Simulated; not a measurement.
## Varying the input for KP

The reference input for the program (plane-wave DFT with PAW):

```yaml
crystal:
  lattice:
    - [2.3489387663, 1.356160429, 3.9721190626]
    - [-2.3489387663, 1.356160429, 3.9721190626]
    - [0.0, -2.7123208581, 3.9721190626]
  atoms:
    - { symbol: K, position: [0.0, 0.0, 0.0] }
    - { symbol: P, position: [0.5, 0.5, 0.5], spin: 1.0 }
basis:
  ecutwfc: 420
kpoints:
  mp_grid: { grid: [6, 6, 6] }
hamiltonian:
  xc: pbe
scf:
  occupations: { method: gaussian, width: 0.1 }
  lower_state_search: "off"
output:
  forces: true
  stress: true
  eigenvalues: true
  populations: true
magnetization:
  spin_polarized: true
```

Command:

```bash
dft run input.yaml --threads 1 --pin off --max-ram 1331MiB --backend cpu --events-out ev --progress --plain --runs-dir out
```

The run converges in 10 SCF iterations on 32 irreducible k-points: pressure -0.04 GPa, no gap, cell moment 2.00 μB.

Settings here are deliberately varied, not converged. Each trial's input is given as a difference from the reference's; energies are extrapolated to zero smearing where there is one, and pressure is positive in compression. Charged cells sit in a uniform background, and their pressures hang on that convention.

Question: Trial 1 (origin moved):

```diff
 crystal:
   atoms:
-    - { symbol: K, position: [0.0, 0.0, 0.0] }
-    - { symbol: P, position: [0.5, 0.5, 0.5], spin: 1.0 }
+    - { symbol: K, position: [0.061, 0.807, 0.888] }
+    - { symbol: P, position: [0.561, 1.307, 1.388], spin: 1.68 }
-basis:
-  ecutwfc: 420
+basis: {}
 kpoints:
-  mp_grid: { grid: [6, 6, 6] }
+  mp_grid: { grid: [1, 1, 1] }
 scf:
-  occupations: { method: gaussian, width: 0.1 }
-  lower_state_search: "off"
+  occupations: { method: tetrahedron_uncorrected }
+  convergence: { dr2_threshold: "1e-2 eV" }
+  self_checks: high
```

What happens?

Answer: The run converges in 5 SCF iterations on 1 irreducible k-point: energy 1.61 eV per atom above the reference, pressure 8.97 GPa, gap on the sampled k-points 0.69 eV (the reference is a metal, so it comes from the sampling or the changed settings), cell moment 2.00 μB. It warns that the SCF threshold is loose for the forces; that the state wasn't tested for a lower one; that the SCF threshold is loose for the stress; that the tetrahedra were set aside for another filling of the bands.

Question: Trial 2:

```diff
 crystal:
   atoms:
-    - { symbol: P, position: [0.5, 0.5, 0.5], spin: 1.0 }
+    - { symbol: P, position: [0.5, 0.5, 0.5], spin: 1.68 }
 scf:
-  occupations: { method: gaussian, width: 0.1 }
+  occupations: { method: cold, width: 0.13 }
```

What happens?

Answer: The run converges in 11 SCF iterations on 32 irreducible k-points: energy 0.13 meV per atom below the reference, pressure -0.04 GPa, no gap, cell moment 2.00 μB. It warns that the state wasn't tested for a lower one.

Question: Trial 3:

```diff
 crystal:
   atoms:
-    - { symbol: P, position: [0.5, 0.5, 0.5], spin: 1.0 }
+    - { symbol: P, position: [0.5, 0.5, 0.5], spin: 1.68 }
-basis:
-  ecutwfc: 420
+basis: {}
 hamiltonian:
-  xc: pbe
+  xc: rpbe
```

What does the program give?

Answer: The run converges in 12 SCF iterations on 32 irreducible k-points: pressure 1.07 GPa, no gap, cell moment 2.00 μB. It warns that the state wasn't tested for a lower one.

Question: Trial 4:

```diff
 crystal:
   atoms:
-    - { symbol: P, position: [0.5, 0.5, 0.5], spin: 1.0 }
+    - { symbol: P, position: [0.5, 0.5, 0.5], spin: 1.68 }
 kpoints:
-  mp_grid: { grid: [6, 6, 6] }
+  mp_grid: { grid: [7, 1, 1] }
 scf:
-  lower_state_search: "off"
+  lower_state_search: standard
```

What does the program give?

Answer: The run converges in 10 SCF iterations on 4 irreducible k-points: energy 412 meV per atom above the reference, pressure 2.39 GPa, no gap, cell moment 2.00 μB. It warns that the mesh lowers the symmetry.

Question: Trial 5:

```diff
 crystal:
   atoms:
-    - { symbol: P, position: [0.5, 0.5, 0.5], spin: 1.0 }
+    - { symbol: P, position: [0.5, 0.5, 0.5], spin: 1.68 }
 kpoints:
-  mp_grid: { grid: [6, 6, 6] }
+  mp_grid: { kspacing: 0.48 }
```

What happens?

Answer: The run converges in 9 SCF iterations on 13 irreducible k-points: energy 12.2 meV per atom above the reference, pressure 0.04 GPa, no gap, cell moment 2.00 μB. It warns that the state wasn't tested for a lower one.

Question: Trial 6:

```diff
 crystal:
   atoms:
-    - { symbol: P, position: [0.5, 0.5, 0.5], spin: 1.0 }
+    - { symbol: P, position: [0.5, 0.5, 0.5], spin: 1.68 }
 basis:
-  ecutwfc: 420
+  ecutwfc: 280
 scf:
-  occupations: { method: gaussian, width: 0.1 }
+  occupations: { method: fermi_dirac }
 output:
+  dos: { projected: true }
```

What does the program give?

Answer: The run converges in 10 SCF iterations on 32 irreducible k-points: energy 53.1 meV per atom above the reference, pressure 0.02 GPa, no gap, cell moment 2.00 μB. It warns that the cutoff lies under the recommended one, 420 eV for these potentials.

Question: Trial 7:

```diff
 crystal:
   atoms:
-    - { symbol: P, position: [0.5, 0.5, 0.5], spin: 1.0 }
+    - { symbol: P, position: [0.5, 0.5, 0.5], spin: 1.68 }
+total_charge: -2
 basis:
+  ecutrho_ratio: 5
 kpoints:
-  mp_grid: { grid: [6, 6, 6] }
+  mp_grid: { grid: [3, 3, 3] }
```

What does the program give?

Answer: The run converges in 15 SCF iterations on 6 irreducible k-points: pressure -11.73 GPa (with the neutralising background of the charged cell), gap on the sampled k-points 1.44 eV (the reference is a metal, so it comes from the sampling or the changed settings), cell moment 0.00 μB. It warns that the starting moments were lost.

Question: Trial 8:

```diff
 crystal:
   atoms:
-    - { symbol: P, position: [0.5, 0.5, 0.5], spin: 1.0 }
+    - { symbol: P, position: [0.5, 0.5, 0.5], spin: 1.68 }
 hamiltonian:
+  dispersion: d3bjatm
 scf:
+  convergence: { dr2_threshold: "1e-11 eV" }
```

How does this run end?

Answer: The run converges in 14 SCF iterations on 32 irreducible k-points: pressure -0.82 GPa, no gap, cell moment 2.00 μB.

Wall time of the runs with 2 atoms in the input: PBE single point (7 runs), 3.4 to 12 s each; PBE+D3(BJ)+ATM single point, 11 s; RPBE single point, 12 s. They ran on one thread (processor not recorded). This isn't a like-for-like benchmark. The program was a development build.
